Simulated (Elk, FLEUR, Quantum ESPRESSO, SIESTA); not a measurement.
# Fitting the LDA energy curve of PbTe

The structure is cubic, space group Fm-3m (No. 225). The conventional cell has a = 6.462 Å, b = 6.462 Å, c = 6.462 Å, α = 90.00°, β = 90.00°, γ = 90.00°. Around Pb (site symmetry m-3m) lie 6 Te at 3.23 Å. Around Te (site symmetry m-3m) lie 6 Pb at 3.23 Å.

The cell was scaled at fixed shape and fractions and run with SIESTA, files PseudoDojo sr-lda-0.4.1-standard, DZP (energy shift 0.003 Ry; two zetas on semicore shells); LDA, k mesh 7 × 7 × 7 on the cell of 2 atoms, fermi-dirac occupations of 0.05 eV, no spin polarisation, no spin-orbit coupling. Energies are those that the program minimises, any entropy of the smearing included.

```tsv
V (Å³/atom)	energy over the lowest row (meV/atom)
31.7058	5.90
32.3804	0.62
33.0550	0.00
33.7296	?
34.4042	10.59
35.0788	20.93
35.7533	34.00
```

Task: Fit the third-order Birch-Murnaghan form, give V0, B0 and B′, and predict the energy left open.

Result: With y = (V0/V)^(2/3), E = E0 + (9 V0 B0/16) [(y - 1)³ B′ + (y - 1)² (6 - 4y)]. Least squares through the rows shown give V0 = 32.8101 Å³/atom, E0 = -0.28 meV, B0 = 49.68 GPa (1 eV/Å³ = 160.218 GPa) and B′ = 5.19, with a largest miss of 0.02 meV. At V = 33.7296 the form with these constants gives 3.49 meV; the run gave 3.52 meV an atom. Other set-ups at this level, from all their volumes (Å³/atom, GPa): Elk, all-electron APW+lo, large basis: V0 32.477, B0 48.18; FLEUR, all-electron, FLAPW: V0 32.447, B0 48.81; Quantum ESPRESSO, PseudoDojo 0.4.1 SR LDA standard: V0 32.453, B0 48.81. Measured volume: 33.71 Å³/atom at 300 K (pmc:10701875, doi:10.1021/acsomega.3c06502), so the fit lies -2.7 % from it. The runs are for a static lattice.

The fit reproduces the omitted energy closely, 3.49 against 3.52 meV, which supports the smoothness of the curve near its minimum but, as an interpolation, says nothing about the accuracy of the functional. The equilibrium volume falls below the measured one, as expected from LDA, which typically overbinds solids; thermal expansion of this soft, anharmonic lattice probably accounts for part of the gap. The modest bulk modulus fits long, polar bonds built mainly from Pb and Te p states.

The other set-ups agree on a still smaller volume, so the closer match of the SIESTA result to experiment probably reflects a partial cancellation of errors. Since Quantum ESPRESSO with the same pseudopotential family lies close to the all-electron values, the localised basis is the likelier source of the offset. SIESTA also gives the largest bulk modulus despite its larger volume, so the difference is more than a shift along a common equation of state. Uniform scaling leaves untested the soft off-centring displacements for which PbTe is known.

Wall times with 2 atoms in the input, where recorded: LDA equation of state in Quantum ESPRESSO, 3.1 min on one thread of Intel Xeon Platinum 8375C (Ice Lake). Time covers all that its run computed. The hosts were shared with other jobs, which can slow a run. Quantum ESPRESSO was version 7.5.
